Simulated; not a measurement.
CsLi₂Cl₃: where the heat goes in a short trajectory

All numbers below come from DFT PBE, scalar-relativistic, plane waves, PAW. Settings: plane waves to 420 eV, k-mesh 2×2×1 (shifted by 0.5, 0.5, 0.0 steps), Fermi–Dirac smearing 0.16 eV. The mesh is coarse. No spin polarisation.

18 atoms start on the lattice sites below (V = 462.0 Å³, 1.06 times the source cell's; static pressure -0.46 GPa, largest force component 0.03 eV/Å) with velocities drawn for 1800 K; Langevin thermostat aiming at the same temperature, at which the real crystal may have melted, fixed cell, 56 steps of 1.5 fs.

```
CELL_PARAMETERS angstrom
-4.63760 -5.29662 0.00000
-2.31880 -2.64831 6.26919
-9.27520 5.29662 0.00000
ATOMIC_POSITIONS crystal
Cs 0.16667 0.00000 0.66667
Cs 0.83333 0.00000 0.33333
Cs 0.50000 0.00000 0.00000
Li 0.85892 0.61549 0.66667
Li 0.52559 0.61549 0.33333
Li 0.19226 0.61549 0.00000
Li 0.47441 0.38451 0.66667
Li 0.14108 0.38451 0.33333
Li 0.80774 0.38451 0.00000
Cl 0.23006 0.53989 0.50000
Cl 0.89672 0.53989 0.16667
Cl 0.56339 0.53989 0.83333
Cl 0.10328 0.46011 0.83333
Cl 0.76994 0.46011 0.50000
Cl 0.43661 0.46011 0.16667
Cl 0.66667 0.00000 0.66667
Cl 0.33333 0.00000 0.33333
Cl 0.00000 0.00000 0.00000
```

| t (fs) | T (K) | kinetic energy (meV/atom) | potential energy over the first frame (meV/atom) | P with the kinetic part (GPa) |
| --- | --- | --- | --- | --- |
| 0.0 | 1700 | 219.7 | 0.0 | 0.45 |
| 6.0 | 1563 | 202.0 | 6.8 | 0.49 |
| 12.0 | 1451 | 187.6 | 24.1 | 0.78 |
| 18.0 | 1298 | 167.8 | 49.2 | 1.19 |
| 24.0 | 1213 | 156.8 | 74.5 | 1.62 |
| 30.0 | 1067 | 137.9 | 93.6 | 1.91 |
| 36.0 | 1001 | 129.4 | 109.6 | 2.16 |
| 42.0 | 907 | 117.2 | 124.5 | 2.31 |
| 48.0 | 870 | 112.5 | 136.4 | 2.42 |
| 54.0 | 898 | 116.1 | 144.3 | 2.45 |
| 60.0 | 840 | 108.5 | 150.5 | 2.40 |
| 66.0 | 897 | 115.9 | 155.5 | 2.38 |
| 72.0 | 819 | 105.9 | 157.7 | 2.27 |
| 78.0 | 994 | 128.5 | 153.8 | 2.26 |
| 84.0 | 1071 | 138.5 | 148.1 | 2.21 |

T counts 3N degrees of freedom. Means over every step of the second half, not only the rows shown: T = 889 K, kinetic energy 114.9 meV/atom, potential energy 147.6 meV/atom, P = 2.34 GPa.

Task: Does the potential energy follow equipartition for harmonic vibrations?

Result: In a harmonic crystal each vibration holds as much potential as kinetic energy on average; T is counted on all 3N degrees of freedom here, and the thermostat also drives the centre of mass, which has no potential energy, so the share is (N − 1)/N of the kinetic energy, 108.5 meV/atom. The run has 147.6, a ratio of 1.36. All modes start in phase at zero potential energy, and slow ones that pass their first turning point in this window can alone give an excess; anharmonic motion or disorder setting in would add to it. So short a run gives a rough mean. T is still well under the temperature that the thermostat aims for.

Task: Split the rise of pressure into the kinetic part and the rest. Can a thermal Grüneisen parameter be estimated?

Result: The program counts the kinetic part as N k_B T/V = 0.48 GPa. The pressure lies 2.80 GPa over the static one in all, so the forces add 2.32 GPa. For a harmonic mode with ω ∝ V^(−γ) and an amplitude that scales with the cell, the forces add (2γ − 2/3)U/V, which needs no equipartition; when U equals the kinetic energy K, this and the kinetic part 2K/(3V) sum to the Mie–Grüneisen γE_th/V. With U = N × 147.6 meV, γ = 1/3 + V ΔP_forces/(2U) = 1.59, for harmonic vibrations a mean over the modes weighted by their potential energy, for uniform scaling of the cell (in a layered or otherwise anisotropic crystal this differs from γ under hydrostatic pressure). Most solids fall between 1 and 3, and tetrahedral, framework and layered ones often lower; anharmonic motion and pressure swings in a cell of 18 atoms make this value uncertain by tenths or more.

Wall-clock times with 18 atoms in the input: PBE single point, 4.1 s; PBE dynamics run, 2.9 min. They ran on 4 threads (processor not recorded). Launch command: `dft run input.yaml --threads 4 --pin off --max-ram 5120MiB --backend cpu --events-out ev --progress --plain --runs-dir out`. Each time covers all that its run computed. The program was a development build.
